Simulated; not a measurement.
# BaAlGeH: where the heat goes in a short trajectory

The calculation used DFT PBE, scalar-relativistic, plane waves, PAW. The runs took a 420 eV cutoff, a shifted (0.5, 0.5, 0.5 steps) 2×2×2 mesh and Fermi–Dirac smearing (0.22 eV). The mesh is coarse. No spin polarisation.

16 atoms start on the lattice sites below (V = 375.2 Å³, 1.10 times the source cell's; static pressure -3.20 GPa, largest force component 0.16 eV/Å) with velocities drawn for 2600 K; Langevin thermostat aiming at the same temperature, at which the real crystal may have melted, fixed cell, 42 steps of 0.5 fs.

```
CELL_PARAMETERS angstrom
4.48509 0.00000 -5.38444
4.48509 0.00000 5.38444
0.00000 -7.76841 0.00000
ATOMIC_POSITIONS crystal
Ba 0.50000 0.50000 0.00000
Ba 0.25000 0.25000 0.50000
Ba 0.00000 0.00000 0.00000
Ba 0.75000 0.75000 0.50000
Al 0.23025 0.76975 0.33333
Al 0.98025 0.51975 0.83333
Al 0.73025 0.26975 0.33333
Al 0.48025 0.01975 0.83333
Ge 0.02245 0.47755 0.16667
Ge 0.77245 0.22755 0.66667
Ge 0.52245 0.97755 0.16667
Ge 0.27245 0.72755 0.66667
H 0.06485 0.93515 0.33333
H 0.81485 0.68515 0.83333
H 0.56485 0.43515 0.33333
H 0.31485 0.18515 0.83333
```

| t (fs) | T (K) | kinetic energy (meV/atom) | potential energy over the first frame (meV/atom) | P with the kinetic part (GPa) |
| --- | --- | --- | --- | --- |
| 0.0 | 2438 | 315.1 | 0.0 | -1.76 |
| 1.5 | 2204 | 284.9 | 9.1 | -1.82 |
| 3.0 | 2098 | 271.2 | 30.9 | -1.62 |
| 4.5 | 1872 | 241.9 | 54.5 | -1.52 |
| 6.0 | 1599 | 206.6 | 70.9 | -1.57 |
| 7.5 | 1854 | 239.6 | 83.4 | -1.35 |
| 9.0 | 1700 | 219.7 | 94.4 | -1.33 |
| 10.5 | 1711 | 221.2 | 102.5 | -1.21 |
| 12.0 | 1740 | 224.9 | 109.9 | -1.05 |
| 13.5 | 1885 | 243.7 | 120.6 | -0.75 |
| 15.0 | 1918 | 248.0 | 136.2 | -0.46 |
| 16.5 | 1714 | 221.5 | 151.5 | -0.34 |
| 18.0 | 1883 | 243.4 | 153.2 | -0.24 |
| 19.5 | 2003 | 258.9 | 147.2 | -0.33 |
| 21.0 | 2198 | 284.1 | 143.6 | -0.43 |

T counts 3N degrees of freedom. Means over every step of the second half, not only the rows shown: T = 1883 K, kinetic energy 243.3 meV/atom, potential energy 134.1 meV/atom, P = -0.57 GPa.

Task: Does the potential energy follow equipartition for harmonic vibrations?

Result: In a harmonic crystal each vibration holds as much potential as kinetic energy on average; T is counted on all 3N degrees of freedom here, and the thermostat also drives the centre of mass, which has no potential energy, so the share is (N − 1)/N of the kinetic energy, 228.1 meV/atom. The run has 134.1, a ratio of 0.59. The deficit can mean that slow modes haven't yet taken up their share, that the thermostat is still feeding kinetic energy, or that the atoms found a lower arrangement than the start. So short a run gives a rough mean. T is still well under the temperature that the thermostat aims for. Electronic entropy is part of the potential energy at this smearing.

Task: Split the rise of pressure into the kinetic part and the rest. Can a thermal Grüneisen parameter be estimated?

Result: The program counts the kinetic part as N k_B T/V = 1.11 GPa. The pressure lies 2.62 GPa over the static one in all, so the forces add 1.52 GPa. The potential energy lies far under its harmonic share, so slow or unstable modes may dominate and no γ is drawn.

Wall times with 16 atoms in the input: PBE single point, 2.5 s; PBE dynamics run, 72 s. They ran on 4 threads (processor not recorded). Launch command: `dft run input.yaml --threads 4 --pin off --max-ram 5120MiB --backend cpu --events-out ev --progress --plain --runs-dir out`. This isn't a like-for-like benchmark. The program was a development build.
